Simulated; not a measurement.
A relaxation computed with an electronic-structure code, from input to last step.

```yaml
crystal:
  lattice:
    - [5.8280000778, 0.0, 0.0]
    - [0.0, 5.9312205686, 0.0]
    - [0.0, 0.0, 5.6567507048]
  atoms:
    - { symbol: H, position: [0.6374082481, 0.245455998, 0.3801301229] }
    - { symbol: H, position: [0.5713372769, 0.643893697, 0.196816429] }
    - { symbol: H, position: [0.3690837189, 0.5693951472, 0.6765176236] }
    - { symbol: H, position: [0.4127807283, 0.8214909822, 0.383072763] }
    - { symbol: H, position: [0.5128678329, 0.217920686, 0.6607641079] }
    - { symbol: Pb, position: [0.0, 0.0, 0.9486239923] }
    - { symbol: C, position: [0.4643206314, 0.5189126594, 0.5194506179] }
    - { symbol: "N", position: [0.4866186241, 0.6692560972, 0.352255399] }
    - { symbol: "N", position: [0.5455829393, 0.313674733, 0.515851699] }
    - { symbol: Cl, position: [0.0, 0.5, 0.9608966975] }
    - { symbol: Cl, position: [0.0, 0.0, 0.4529770321] }
    - { symbol: Cl, position: [0.5, 0.0, 0.9211545157] }
basis:
  ecutwfc: 420
kpoints:
  mp_grid: { grid: [4, 4, 4] }
hamiltonian:
  xc: pbe
  dispersion: d3bj
scf:
  occupations: { method: gaussian, width: 0.02 }
output:
  forces: true
  stress: true
  eigenvalues: true
relax:
  adjacent_minimum: "off"
  f_tol: 0.02
  max_steps: 60
  cell: { stress_tol: 0.1 }
```

```bash
dft run input.yaml --threads 2 --pin off --max-ram 5120MiB --backend cpu --events-out ev --progress --plain --runs-dir out
```

The calculation used an electronic-structure code, DFT PBE+D3(BJ), scalar-relativistic, plane waves, PAW.

Of 28 frames 10 are shown, positions in Å and forces in eV/Å; the SCF threshold varies from step to step. Steps run on the plane waves of an earlier cell, with a Pulay correction in the pressure. The basis is chosen afresh for the last frame, the zero of the energies, and can be on the way; energy and pressure step there, also at an unchanged geometry.

```xyz
12
Lattice="5.8280 0.0000 0.0000 0.0000 5.9312 0.0000 0.0000 0.0000 5.6568" Properties=species:S:1:pos:R:3:forces:R:3 pbc="T T T" step=1 free_energy_over_end_meV_per_atom=26.53 pressure_GPa=0.57
H     3.7148    1.4559    2.1503    0.0530    0.1510    0.0800
H     3.3298    3.8191    1.1133    0.0010   -0.0280    0.1100
H     2.1510    3.3772    3.8269   -0.0870   -0.0150    0.0620
H     2.4057    4.8724    2.1669   -0.0550    0.0910   -0.2670
H     2.9890    1.2925    3.7378    0.1170   -0.5310    0.2710
Pb    0.0000    0.0000    5.3661    0.0430    0.0100   -0.0140
C     2.7061    3.0778    2.9384    0.1660   -0.2210   -0.1040
N     2.8360    3.9695    1.9926   -0.0420    0.2710    0.0390
N     3.1797    1.8605    2.9180   -0.1570    0.5640   -0.5880
Cl    0.0000    2.9656    5.4356   -0.1010    0.0230    0.0380
Cl    0.0000    0.0000    2.5624    0.1200   -0.0500   -0.0790
Cl    2.9140    0.0000    5.2107   -0.0590   -0.2660    0.4520
12
Lattice="5.7640 -0.0737 -0.0225 -0.0750 5.7547 -0.2312 -0.0218 -0.2205 5.7757" Properties=species:S:1:pos:R:3:forces:R:3 pbc="T T T" step=4 free_energy_over_end_meV_per_atom=5.53 pressure_GPa=0.54
H     4.0155    1.4852    2.2858    0.8190   -0.1660   -0.6340
H     3.3757    3.6668    1.1741    0.2770   -0.0650   -0.2690
H     1.7267    2.9053    3.5374   -0.1030   -0.0330    0.0610
H     2.0080    4.4703    1.8891   -0.3000    0.4160   -0.0360
H     3.0797    1.0387    3.6716    0.0580    0.0650   -0.1390
Pb    0.0071   -0.1504    5.4525    0.0050    0.0000    0.0020
C     2.5187    2.7700    2.8021    0.1870   -0.0040   -0.2040
N     2.6765    3.7128    1.9031   -0.0150   -0.3900    0.3310
N     3.2421    1.6810    2.8812   -0.8940    0.1540    0.8930
Cl   -0.2333    2.7306    5.4991   -0.0300   -0.0060    0.0290
Cl    0.1503   -0.0795    2.5598    0.0040    0.0120   -0.0110
Cl    2.8817   -0.2030    5.4511   -0.0070    0.0170   -0.0210
12
Lattice="5.7674 -0.0844 0.0668 -0.0859 5.7459 -0.2910 0.0648 -0.2775 5.7768" Properties=species:S:1:pos:R:3:forces:R:3 pbc="T T T" step=7 free_energy_over_end_meV_per_atom=1.68 pressure_GPa=0.04
H     4.1607    1.5322    2.4502    0.1170   -0.0370   -0.0600
H     3.4705    3.5408    1.1657    0.0370    0.0020   -0.0350
H     1.6917    2.8626    3.4675   -0.0460   -0.0030    0.0170
H     2.0443    4.3892    1.7536   -0.0550    0.0340   -0.0200
H     3.1484    1.0773    3.7927   -0.0220    0.0060   -0.0200
Pb    0.0414   -0.2286    5.4243    0.0060    0.0150    0.0350
C     2.5414    2.7364    2.7956    0.0360    0.0280   -0.0330
N     2.7097    3.6214    1.8432    0.0030   -0.0630    0.0240
N     3.3245    1.7082    3.0011   -0.0750    0.0230    0.0880
Cl   -0.2382    2.6393    5.5528    0.0040   -0.0200    0.0050
Cl    0.2123   -0.0628    2.5227    0.0020    0.0130    0.0100
Cl    2.9123   -0.2730    5.4777   -0.0060    0.0020   -0.0120
12
Lattice="5.7781 -0.0807 0.1025 -0.0821 5.7183 -0.3695 0.0995 -0.3524 5.7665" Properties=species:S:1:pos:R:3:forces:R:3 pbc="T T T" step=10 free_energy_over_end_meV_per_atom=0.67 pressure_GPa=-0.01
H     4.2270    1.5226    2.5385   -0.0520    0.0230    0.0390
H     3.5227    3.4410    1.1003    0.0000   -0.0040    0.0130
H     1.6551    2.8142    3.3503    0.0100    0.0120   -0.0070
H     2.0461    4.2745    1.5866    0.0130   -0.0280    0.0060
H     3.1440    1.0963    3.8333   -0.0010   -0.0050    0.0060
Pb    0.0734   -0.2906    5.4514    0.0020    0.0020   -0.0060
C     2.5477    2.6937    2.7337   -0.0460    0.0280   -0.0320
N     2.7258    3.5276    1.7383   -0.0070    0.0210   -0.0070
N     3.3599    1.7158    3.0437    0.1000   -0.0590   -0.0030
Cl   -0.1725    2.5160    5.5856    0.0010   -0.0100   -0.0170
Cl    0.2578   -0.0591    2.5449   -0.0190    0.0190    0.0130
Cl    2.9384   -0.3390    5.4756   -0.0020    0.0030   -0.0050
12
Lattice="5.7758 -0.0785 0.1124 -0.0799 5.7322 -0.3841 0.1091 -0.3663 5.7607" Properties=species:S:1:pos:R:3:forces:R:3 pbc="T T T" step=13 free_energy_over_end_meV_per_atom=0.54 pressure_GPa=0.00
H     4.2450    1.5420    2.5942    0.0220   -0.0120   -0.0060
H     3.5550    3.4241    1.0988    0.0060    0.0000   -0.0040
H     1.6384    2.8160    3.3116   -0.0080    0.0020    0.0020
H     2.0601    4.2494    1.5358    0.0070   -0.0010   -0.0090
H     3.1316    1.1193    3.8614    0.0050    0.0000   -0.0020
Pb    0.0706   -0.3015    5.4366    0.0020   -0.0010    0.0060
C     2.5474    2.6942    2.7207   -0.0020    0.0020    0.0020
N     2.7419    3.5126    1.7157   -0.0090    0.0110    0.0000
N     3.3648    1.7341    3.0728   -0.0240   -0.0010    0.0150
Cl   -0.1415    2.5003    5.5483   -0.0010    0.0060    0.0030
Cl    0.2458   -0.0521    2.5489    0.0040   -0.0050   -0.0070
Cl    2.9328   -0.3493    5.4763   -0.0010   -0.0010    0.0010
12
Lattice="5.7714 -0.0546 0.1023 -0.0556 5.7332 -0.3957 0.0993 -0.3774 5.7617" Properties=species:S:1:pos:R:3:forces:R:3 pbc="T T T" step=16 free_energy_over_end_meV_per_atom=0.45 pressure_GPa=-0.03
H     4.2210    1.5086    2.6544   -0.0200    0.0180   -0.0040
H     3.6290    3.3968    1.0985    0.0040   -0.0030    0.0000
H     1.6161    2.8591    3.2475    0.0170   -0.0010   -0.0140
H     2.1347    4.2513    1.4625    0.0070   -0.0050    0.0010
H     3.0544    1.1425    3.8855   -0.0030    0.0170   -0.0140
Pb    0.0585   -0.3055    5.4451   -0.0030    0.0020   -0.0020
C     2.5452    2.7092    2.6945    0.0000    0.0060    0.0010
N     2.7958    3.5086    1.6857   -0.0070   -0.0170    0.0220
N     3.3269    1.7374    3.0942    0.0100   -0.0140    0.0030
Cl   -0.1127    2.5053    5.5244    0.0000   -0.0060   -0.0010
Cl    0.2322   -0.0520    2.5411   -0.0050    0.0060    0.0060
Cl    2.9120   -0.3375    5.4965    0.0000   -0.0020    0.0020
12
Lattice="5.7749 -0.0269 0.0594 -0.0273 5.7446 -0.4156 0.0577 -0.3964 5.7550" Properties=species:S:1:pos:R:3:forces:R:3 pbc="T T T" step=19 free_energy_over_end_meV_per_atom=0.41 pressure_GPa=-0.02
H     4.1655    1.4765    2.6914    0.0090   -0.0150    0.0060
H     3.7336    3.3590    1.0896    0.0100    0.0040   -0.0070
H     1.5865    2.9289    3.1317   -0.0030    0.0070    0.0030
H     2.2582    4.2701    1.3554    0.0010    0.0060   -0.0150
H     2.9291    1.1693    3.8709    0.0110    0.0150   -0.0200
Pb   -0.0065   -0.3239    5.4444    0.0030   -0.0030    0.0090
C     2.5385    2.7370    2.6360   -0.0090   -0.0050   -0.0100
N     2.8768    3.5114    1.6340   -0.0170    0.0020    0.0220
N     3.2600    1.7422    3.0869   -0.0010   -0.0240    0.0310
Cl   -0.1039    2.4782    5.5122   -0.0020   -0.0030   -0.0030
Cl    0.1852   -0.0432    2.5455   -0.0020    0.0040   -0.0020
Cl    2.8427   -0.3382    5.5029    0.0000    0.0120   -0.0150
12
Lattice="5.7730 -0.0269 0.0591 -0.0274 5.7415 -0.4157 0.0574 -0.3965 5.7553" Properties=species:S:1:pos:R:3:forces:R:3 pbc="T T T" step=22 free_energy_over_end_meV_per_atom=0.37 pressure_GPa=0.00
H     4.1643    1.4722    2.6977   -0.0050   -0.0010    0.0030
H     3.7359    3.3575    1.0912    0.0020    0.0000   -0.0030
H     1.5839    2.9281    3.1285    0.0050   -0.0010   -0.0050
H     2.2584    4.2662    1.3499    0.0030    0.0000   -0.0040
H     2.9249    1.1703    3.8735   -0.0030    0.0010    0.0010
Pb   -0.0054   -0.3276    5.4502   -0.0010    0.0000    0.0010
C     2.5368    2.7349    2.6345   -0.0060   -0.0040    0.0100
N     2.8772    3.5092    1.6331   -0.0040    0.0020    0.0040
N     3.2576    1.7410    3.0895    0.0100    0.0020   -0.0070
Cl   -0.1035    2.4762    5.5111    0.0000   -0.0010   -0.0010
Cl    0.1837   -0.0405    2.5440   -0.0010    0.0020    0.0000
Cl    2.8409   -0.3349    5.4976    0.0000    0.0000    0.0000
12
Lattice="5.7748 -0.0207 0.0398 -0.0210 5.7421 -0.4226 0.0386 -0.4031 5.7535" Properties=species:S:1:pos:R:3:forces:R:3 pbc="T T T" step=25 free_energy_over_end_meV_per_atom=0.36 pressure_GPa=-0.01
H     4.1384    1.4549    2.7178   -0.0040   -0.0010    0.0030
H     3.7769    3.3373    1.0907    0.0000    0.0000   -0.0010
H     1.5691    2.9513    3.0775    0.0070   -0.0010   -0.0030
H     2.3067    4.2644    1.3011    0.0060   -0.0060    0.0010
H     2.8692    1.1809    3.8691    0.0020    0.0060   -0.0080
Pb   -0.0327   -0.3372    5.4556   -0.0010   -0.0010    0.0000
C     2.5316    2.7415    2.6099   -0.0050   -0.0020    0.0040
N     2.9084    3.5048    1.6127   -0.0040   -0.0050    0.0060
N     3.2274    1.7408    3.0888   -0.0020    0.0090   -0.0030
Cl   -0.1031    2.4658    5.5072    0.0010    0.0020    0.0010
Cl    0.1590   -0.0288    2.5439    0.0000    0.0000    0.0000
Cl    2.8100   -0.3378    5.4966    0.0000   -0.0010    0.0010
12
Lattice="5.7739 -0.0201 0.0366 -0.0204 5.7364 -0.4396 0.0355 -0.4192 5.7606" Properties=species:S:1:pos:R:3:forces:R:3 pbc="T T T" step=28 free_energy_over_end_meV_per_atom=0.00 pressure_GPa=-0.03
H     4.1285    1.4382    2.7269   -0.0100    0.0030    0.0060
H     3.7938    3.3178    1.0890    0.0020    0.0010   -0.0020
H     1.5632    2.9513    3.0543    0.0130   -0.0050   -0.0070
H     2.3262    4.2515    1.2774    0.0040   -0.0090    0.0050
H     2.8471    1.1779    3.8673    0.0020    0.0090   -0.0120
Pb   -0.0388   -0.3567    5.4675   -0.0010    0.0020   -0.0030
C     2.5297    2.7343    2.5978   -0.0130    0.0020    0.0130
N     2.9210    3.4918    1.6020   -0.0020   -0.0010   -0.0030
N     3.2154    1.7322    3.0882    0.0010    0.0030    0.0020
Cl   -0.0973    2.4469    5.5074    0.0020   -0.0030    0.0010
Cl    0.1487   -0.0299    2.5478    0.0000    0.0000   -0.0010
Cl    2.8010   -0.3533    5.5040    0.0020   -0.0010    0.0000
```

The run took 6.1 min on 2 threads of Intel(R) Xeon(R) Platinum 8488C (Sapphire Rapids) (shared host), peak memory 0.64 GiB.

Spin–orbit coupling is left out, which can shift energies with elements as heavy as these.